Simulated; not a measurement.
Runs of the program on MnSe. The structure is cubic, space group Fm-3m (No. 225). Conventional cell: a = 5.469 Å, b = 5.469 Å, c = 5.469 Å, α = 90.00°, β = 90.00°, γ = 90.00°. Se (site symmetry m-3m) is surrounded by 6 Mn at 2.73 Å. Mn (site symmetry m-3m) has 6 Se at 2.73 Å as nearest neighbours. The cell is a database's computed one.

```tsv
task	level	spin	cutoff (eV)	points for each segment of the path	q mesh	atoms under strain	gap on the mesh (eV)	pressure (GPa)	moment (μB)
band structure	r2SCAN	collinear, ferromagnetic start	500	14	-	-	none	(a)	4.99
phonons	PBEsol	collinear, ferromagnetic start	420	8	2 × 2 × 2	-	none	-	4.69
elastic constants	PBEsol	collinear, ferromagnetic start	420	-	-	relaxed	none	-6.2	4.69
band structure	LDA	collinear, ferromagnetic start	420	14	-	-	none	-9.2	4.66
band structure	PBEsol	non-collinear, ferromagnetic start, SOC	420	14	-	-	none	-6.2	4.69
```

Alike in all rows: potentials or basis built-in PAW; cell as given; k mesh 8 × 8 × 8; smearing fermi-dirac 0.05 eV.

Problem. Fill in the values left out.

Solution. (a) 0.0.

Caveats: a cell with one magnetic atom can't hold antiferromagnetic order, which such compounds often take; semilocal functionals often make such compounds metallic where correlation or magnetic order opens a gap, which also shifts bond lengths; the PAW data sets come from PBE, with cores solved anew for the run's functional, which leaves a small shift of forces and pressure; the magnetic or orbital state may not be the lowest (some runs); the cell is more than 3 GPa from zero pressure, which shifts response properties (some runs); elastic constants of metals need much finer meshes, so these are rough (some runs); the thresholds are loose for stress (some runs).

A k mesh can miss the band edges, and rows without SOC leave out spin-orbit coupling on Se.

A gap of «none» marks a metal or a gap under the smearing width.

Wall time of the runs: LDA band structure (2 atoms), 5.4 s; r2SCAN band structure (2 atoms), 11 s; PBEsol elastic-constant run (2 atoms), 20 s; PBEsol band structure with spin-orbit coupling (2 atoms), 44 s; PBEsol phonon run, 83 s. They ran on 2 threads of Arm Neoverse V2. Launch command: `dft run input.yaml --threads 2 --pin off --max-ram 5632MiB --backend cpu --events-out ev --progress --plain --runs-dir out`. This isn't a like-for-like benchmark. The hosts were shared with other jobs. The program was a development build.
